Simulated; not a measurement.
Theory: DFT PBE, scalar-relativistic, plane waves, PAW. Settings: cutoff 420 eV, Γ-centred meshes spaced at most about 0.3 Å⁻¹, and about 0.25 Å⁻¹ or finer for metals (2π included), Gaussian smearing. Spin is collinear in cells that carry moments; the others ran without spin or lost their moments.

These are static total energies at zero pressure.

Compare these two cells of CoSi, each relaxed at this level.

A. (no moments)

```
CELL_PARAMETERS angstrom
2.61682 0.00000 0.00000
0.00000 2.61682 0.00000
0.00000 0.00000 3.13582
ATOMIC_POSITIONS crystal
Co 0.00000 0.00000 0.00000
Si 0.50000 0.50000 0.50000
```

B. (parallel moments up to 0.2 μB)

```
CELL_PARAMETERS angstrom
5.32539 0.00000 0.00000
0.00000 2.91485 0.00000
0.00000 0.00000 6.00551
ATOMIC_POSITIONS crystal
Si 0.31171 0.75000 0.05873
Si 0.18829 0.25000 0.55873
Si 0.68829 0.25000 0.94127
Si 0.81171 0.75000 0.44127
Co 0.99615 0.75000 0.80188
Co 0.50385 0.25000 0.30188
Co 0.00385 0.25000 0.19812
Co 0.49615 0.75000 0.69812
```

Problem. Which form is favoured at zero pressure, and by what margin per atom?

Solution. B is lower, by 129 meV/atom. A has the tetragonally distorted caesium chloride type, space group P4/mmm (No. 123), 10.7 Å³/atom and no gap on its mesh; B has the MnP type, space group Pnma (No. 62), 11.7 Å³/atom and no gap. Counting Si atoms around Co (those within 1.25 times the shortest such distance or 1.15 times the sum of covalent radii), A has Co 8 and B has Co 6. Their magnetic states differ too, which can make part of the margin. The lower one is the more open, so pressure narrows the difference. Both come from invented guesses. The lowest form computed isn't among them: it has the FeSi (B20) type, space group P2_13 (No. 198), 10.9 Å³/atom, is reached from a cell as deposited in COD and lies 81 meV/atom below the best shown.

A magnetic state wasn't ruled out in cells without spin, among them P4/mmm. Another magnetic order may lie lower. Cells relaxed within their symmetry can be saddle points. Some candidate types were left out of the draw beforehand, so a known form may be missing.
